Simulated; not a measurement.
Runs of the program on Sn2Ir. It takes space group Fm-3m (No. 225, cubic). The conventional cell has a = 6.338 Å, b = 6.338 Å, c = 6.338 Å, α = 90.00°, β = 90.00°, γ = 90.00°. Around Ir (site symmetry m-3m) lie 8 Sn at 2.74 Å. Sn (site symmetry -43m) has 4 Ir at 2.74 Å as nearest neighbours.

| task | level | potentials or basis | spin | k mesh | cutoff (eV) | basis error allowed | pressure (GPa) | V0 of scaled cells (Å³/atom) | B0 (GPa) |
| --- | --- | --- | --- | --- | --- | --- | --- | --- | --- |
| band structure | PBEsol | all-electron LAPW, scalar-relativistic | off | 7 × 7 × 7 | 252 | 0.002 eV/atom | 0.2 | - | - |
| equation of state | PBEsol | all-electron LAPW, scalar-relativistic | off | 7 × 7 × 7 | - | 0.002 eV/atom | - | 21.25 | 127 |
| equation of state | LDA | all-electron LAPW, scalar-relativistic | off | 7 × 7 × 7 | - | 0.002 eV/atom | - | 20.81 | (a) |
| band structure | LDA | all-electron LAPW, scalar-relativistic | off | 7 × 7 × 7 | 253 | 0.002 eV/atom | -2.4 | - | - |
| single point | PBEsol | all-electron LAPW, scalar-relativistic | off | 7 × 7 × 7 | 273 | 0.001 eV/atom | 0.2 | - | - |
| band structure | PBEsol | all-electron LAPW, scalar-relativistic | off | 5 × 5 × 5 | 252 | 0.002 eV/atom | 0.8 | - | - |
| band structure | PBEsol | all-electron LAPW, relativistic spinors | SOC, no magnetisation | 5 × 5 × 5 | 252 | 0.002 eV/atom | 0.8 | - | - |
| equation of state | PBEsol | all-electron LAPW, scalar-relativistic | off | 7 × 7 × 7 | - | 0.001 eV/atom | - | 21.25 | 127 |

Alike in all rows: cell as given; smearing fermi-dirac 0.05 eV.

Question: Fill in the values left out.

Answer: (a) 134.

Caveats: the k mesh is thin for a metal, which can move the energy by tens of meV per atom (some runs).

Not every run made on this cell is shown here.

Wall times with 3 atoms in the input: PBEsol single point, 11 s; PBEsol band structure (2 runs), 11 to 16 s each; LDA band structure, 16 s; LDA equation of state, 53 s; PBEsol equation of state (2 runs), 55 to 77 s each; PBEsol band structure with spin-orbit coupling, 1.7 min. They ran on 2 threads of Arm Neoverse V1 or Arm Neoverse V2. This isn't a like-for-like benchmark. The hosts were shared with other jobs. The program was a development build.
